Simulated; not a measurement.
Here is a calculation.

input.yaml

```yaml
crystal:
  lattice:
    - [5.26, 0.0, 0.0]
    - [0.0, 5.068, 0.0]
    - [0.0, 0.0, 5.077]
  atoms:
    - { symbol: Zr, position: [0.53, 0.733, 0.25] }
    - { symbol: Zr, position: [0.47, 0.267, 0.75] }
    - { symbol: Zr, position: [0.03, 0.267, 0.25] }
    - { symbol: Zr, position: [0.97, 0.733, 0.75] }
    - { symbol: O, position: [0.729, 0.463, 0.5] }
    - { symbol: O, position: [0.271, 0.537, 0.0] }
    - { symbol: O, position: [0.229, 0.537, 0.5] }
    - { symbol: O, position: [0.771, 0.463, 0.0] }
    - { symbol: O, position: [0.861, 0.932, 0.394] }
    - { symbol: O, position: [0.139, 0.068, 0.894] }
    - { symbol: O, position: [0.361, 0.068, 0.394] }
    - { symbol: O, position: [0.639, 0.932, 0.894] }
hamiltonian:
  xc: pbesol
  pseudopotentials: { kind: paw_fr }
magnetization:
  noncollinear: true
  spin_orbit: true
kpoints:
  mp_grid: { grid: [5, 5, 5] }
  band_path:
    path:
      - [[0.0, 0.0, 0.0], [0.0, 0.5, 0.0], [0.0, 0.5, 0.5], [0.0, 0.0, 0.5], [0.0, 0.0, 0.0], [0.5, 0.0, 0.0], [0.5, 0.5, 0.0], [0.5, 0.5, 0.5], [0.5, 0.0, 0.5], [0.5, 0.0, 0.0]]
      - [[0.0, 0.0, 0.5], [0.5, 0.0, 0.5]]
      - [[0.5, 0.5, 0.0], [0.0, 0.5, 0.0]]
      - [[0.0, 0.5, 0.5], [0.5, 0.5, 0.5]]
    npoints: 10
scf:
  occupations: { method: fermi_dirac, width: 0.05 }
  n_extra_bands: 30
output:
  forces: true
  stress: true
  eigenvalues: true
  fatbands: false
```

Potentials or basis: built-in PAW.

Launch:

```sh
$ dft run input.yaml --threads 4 --pin off --max-ram 11264MiB --backend cpu --events-out ev --progress --plain --runs-dir out
```

(1) Predict the largest force.

(2) Estimate the band gap along the path.

Answers

(1) 0.215 eV/Å.

(2) 3.82 eV, indirect (least direct gap 3.93 eV).

Caveat: the PAW data sets come from PBE, with cores solved anew for the run's functional, which leaves a small shift of forces and pressure.

The PBEsol band structure with spin-orbit coupling behind this (12 atoms in its input) took 5.7 min on 4 threads of Arm Neoverse N1, with a peak memory of 2.6 GiB. The host was shared with other jobs. The program was a development build.
